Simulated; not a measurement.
Crystal: YN.

```xyz
2
Lattice="0.0000 2.4385 2.4385 2.4385 0.0000 2.4385 2.4385 2.4385 0.0000" Properties=species:S:1:pos:R:3 pbc="T T T"
Y     0.0000    0.0000    0.0000
N     2.4385    2.4385    2.4385
```

* Program: an electronic-structure code
* Task: relaxation of cell and atoms
* Functional: PBEsol
* Dispersion: D4
* Potentials or basis: built-in PAW
* Cutoff: 420 eV (not typed: the program's choice for these potentials)
* k mesh: 9 × 9 × 9
* Occupations: fermi-dirac, width 0.05 eV
* Spin: no spin polarisation

At the start: volume 14.50 Å³/atom.

Problem. Where does the relaxation end?

Solution. It ends after 6 steps and the volume is 14.14 Å³/atom (-2.5 %); space group Fm-3m (No. 225, to 0.05 Å).

The path:
| step | energy change (eV) | largest force (eV/Å) | volume (Å³) |
| --- | --- | --- | --- |
| 1 | 0.0000 | 0.0000 | 29.00 |
| 2 | -0.0110 | 0.0000 | 28.31 |
| 3 | -0.0111 | 0.0000 | 28.28 |
| 4 | -0.0099 | 0.0000 | 28.28 |
| 5 | -0.0099 | 0.0000 | 28.27 |
| 6 | -0.0099 | 0.0000 | 28.27 |

Final structure:
```xyz
2
Lattice="0.0000 2.4179 2.4179 2.4179 0.0000 2.4179 2.4179 2.4179 0.0000" Properties=species:S:1:pos:R:3 pbc="T T T"
Y     0.0000    0.0000    0.0000
N     2.4179    2.4179    2.4179
```

Caveat: the plane-wave basis is chosen anew once the cell has moved, so the energies of steps on either side of that aren't comparable; the pressure holds a Pulay correction of +0.3 GPa for the finite cutoff; the PAW data sets come from PBE, with cores solved anew for the run's functional, which leaves a small shift of forces and pressure.

Timing: the PBEsol+D4 cell relaxation behind this (2 atoms in its input) took 3.7 s of wall time on 2 threads of Arm Neoverse V2, with a peak memory of 0.28 GiB. The command was `dft run input.yaml --threads 2 --pin off --max-ram 5632MiB --backend cpu --events-out ev --progress --plain --runs-dir out`. The host was shared with other jobs. The program was a development build.
